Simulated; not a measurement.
**RbAu: the cell at several levels of theory**

The task here is to estimate one member of a computed series from the others.

Code: an electronic-structure code. PAW datasets, plane waves, zero pressure. Computed at 0 K without zero-point motion; spin polarisation is off.

### The system as given

It is cubic, Pm-3m (No. 221); a = 4.105 Å in the conventional setting, 34.58 Å³ an atom. Rb has 8 Au at 3.55 Å; Au has 8 Rb at 3.55 Å.

The structure in full:

```cif
data_structure
_symmetry_space_group_name_H-M 'P 1'
_symmetry_Int_Tables_number 1
_cell_length_a 4.1046
_cell_length_b 4.1046
_cell_length_c 4.1046
_cell_angle_alpha 90.000
_cell_angle_beta 90.000
_cell_angle_gamma 90.000
_cell_volume 69.15
loop_
_atom_site_label
_atom_site_type_symbol
_atom_site_fract_x
_atom_site_fract_y
_atom_site_fract_z
_atom_site_occupancy
Rb1 Rb 0.50000 0.50000 0.50000 1
Au1 Au 0.00000 0.00000 0.00000 1
```

Set-up of the first run:

input.yaml reads:

```yaml
crystal:
  lattice:
    - [4.1045935, 0.0, 0.0]
    - [0.0, 4.1045935, 0.0]
    - [0.0, 0.0, 4.1045935]
  atoms:
    - { symbol: Rb, position: [0.5, 0.5, 0.5] }
    - { symbol: Au, position: [0.0, 0.0, 0.0] }
kpoints:
  mp_grid: { grid: [6, 6, 6] }
hamiltonian:
  xc: pbe
scf:
  occupations: { method: fermi_dirac, width: 0.02 }
relax:
  f_tol: 0.005
  cell: {}
output:
  write_density: true
  write_potential: true
  elf: true
  volumetric_format: npy
```

On the command line:

```
$ dft run input.yaml --threads 2 --pin off --max-ram 2211MiB --backend cpu --events-out ev --progress --plain --runs-dir out
```

Among the steps run: PBE: cell and atoms; r2SCAN: cell and atoms; Relaxing with PBEsol; Relaxing with LDA; Relaxing with HSE06.

One of the session's tables, all rows but one given; the rest of the session is left out.

It belongs to the step «The cells side by side». 

| level | a (Å) | volume (Å³/atom) |
| --- | --- | --- |
| PBE | 4.198 | 36.989 |
| r2SCAN | 4.100 | 34.452 |
| PBEsol | 4.025 | 32.593 |
| LDA | 3.903 | 29.724 |
| HSE06 | ? | ? |

**Question.** Estimate the row for HSE06.

**Answer.** a (Å): 4.217; volume (Å³/atom): 37.495. In the column «a (Å)» it is the highest.

In words: From the start to the first minimum the volume moved by +7.0 %. LDA gives the smallest cell and HSE06 the largest; they differ by 26.1 % in volume, a mean of 8.0 % in length. LDA's volume lies 19.6 % below PBE's. The meshes differ: PBE 6×6×6, r2SCAN 6×6×6, PBEsol 6×6×6, LDA 6×6×6, HSE06 4×4×4.

Wall time of the runs with 2 atoms in the input: PBE relaxation, 3.1 s; PBEsol relaxation, 3.3 s; LDA relaxation, 3.6 s; r2SCAN relaxation, 7.8 s; HSE06 relaxation, 41 s. They ran on 2 threads of Intel Xeon Platinum 8488C (Sapphire Rapids). The times give a sense of scale, and aren't a controlled comparison. The hosts were shared, and the program was a development build.
